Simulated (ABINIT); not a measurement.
A calculation with ABINIT 10.8.3 (patched build) of Ge2Mo (ASE script, structure from a P1 CIF):

Contents of run.py:

```python
import json, os
import numpy as np
from ase.units import GPa
from ase.calculators.abinit import Abinit, AbinitProfile
from ase.io import read

atoms = read('Ge2Mo.cif')

profile = AbinitProfile(command='abinit', pp_paths=[os.path.abspath('pseudos')])
params = dict(
    pps='pawxml', xc='PBE',
    ecut=598.6505,
    pawecutdg=1197.301,
    kptopt=1,
    ngkpt=[11, 11, 11],
    nshiftk=1,
    shiftk=[0.0, 0.0, 0.0],
    ixc=11,
    nband=26,
    occopt=3,
    tsmear=0.05,
    nstep=100,
    tolvrs=1e-09,
    prtwf=0,
    prtden=0,
)

atoms.calc = Abinit(profile=profile, directory='run', **params)
energy = atoms.get_potential_energy()
forces = atoms.get_forces()
stress = atoms.get_stress()
print(f'energy {energy:.6f} eV')
print('forces (eV/A)')
print(np.round(forces, 5))
print('stress (GPa, Voigt, tension positive)', np.round(stress / GPa, 4))
json.dump(dict(energy=energy, forces=forces.tolist(), stress=stress.tolist(), cell=atoms.cell.tolist(), frac=atoms.get_scaled_positions(wrap=False).tolist()), open('results.json', 'w'))
```

The input Ge2Mo.cif:

```cif
data_Ge2Mo
_cell_length_a 4.71869073
_cell_length_b 4.71869073
_cell_length_c 4.71869073
_cell_angle_alpha 138.80351425
_cell_angle_beta 138.80351425
_cell_angle_gamma 59.67458091
_space_group_name_H-M_alt 'P1'
_space_group_name_Hall 'P 1'
_space_group_IT_number 1
loop_
_space_group_symop_operation_xyz
'x,y,z'
loop_
_atom_site_label
_atom_site_type_symbol
_atom_site_symmetry_multiplicity
_atom_site_Wyckoff_symbol
_atom_site_fract_x
_atom_site_fract_y
_atom_site_fract_z
_atom_site_occupancy
Mo1 Mo 1 a 0.0000000000 0.0000000000 0.0000000000 1
Ge1 Ge 1 a 0.3383257100 0.3383257100 0.0000000000 1
Ge2 Ge 1 a 0.6616742900 0.6616742900 0.0000000000 1
```

Potentials or basis: JTH PAW PBE v2.0.

Run with:

```sh
$ python run.py
```

The cell comes from a database or a generator and needn't be the stable form of this composition.

Question: Write the same calculation in another form: native input, structure from a POSCAR.

Answer: As run:

Contents of run.abi:

```
# Pseudopotentials
pp_dirpath "./"
pseudos "Mo.GGA_PBE-JTH.xml, Ge.GGA_PBE-JTH.xml"

# Structure
structure "poscar:POSCAR"
natom 3

# Plane-wave basis
ecut 22.0
pawecutdg 44.0

# k points
kptopt 1
ngkpt 11 11 11
nshiftk 1
shiftk 0.0 0.0 0.0

# Exchange and correlation
ixc 11

# Bands and occupations
nband 26
occopt 3
tsmear 0.00183747

# SCF cycle
nstep 100
tolvrs 1.0e-9

# Output
iomode 3
prtwf 0
prtden 0
prteig 0
prtebands 0
```

The input POSCAR:

```
Ge2Mo
1.0
   -1.6600964644      1.6600964644      4.0931896642
    1.6600964644     -1.6600964644      4.0931896642
    1.6600964644      1.6600964644     -4.0931896642
Mo Ge
1 2
Direct
    0.0000000000      0.0000000000      0.0000000000  Mo
    0.3383257100      0.3383257100      0.0000000000  Ge
    0.6616742900      0.6616742900      0.0000000000  Ge
```

Potentials or basis: JTH PAW PBE v2.0.

Run with:

```sh
$ abinit run.abi > log 2>&1
```

Both were run:

|  | ASE script, structure from a P1 CIF | native input, structure from a POSCAR |
| --- | --- | --- |
| Pressure | 3.9 GPa | 3.9 GPa |
| Largest force | 0.116 eV/Å | 0.116 eV/Å |
| Band gap on the k mesh | none (metal or under the smearing width) | none (metal or under the smearing width) |
| Valence electrons inside the program's atomic spheres | Mo 11.32; Ge 12.42 | Mo 11.32; Ge 12.42 |

Keys that steer only the numerical path or the files written may differ.

Of two timed runs behind this (PBE single point; inputs of 3 atoms), the shorter took 5.2 min of wall time and the longer 5.3 min, on one thread of Arm Neoverse V1. The hosts were shared with other jobs.
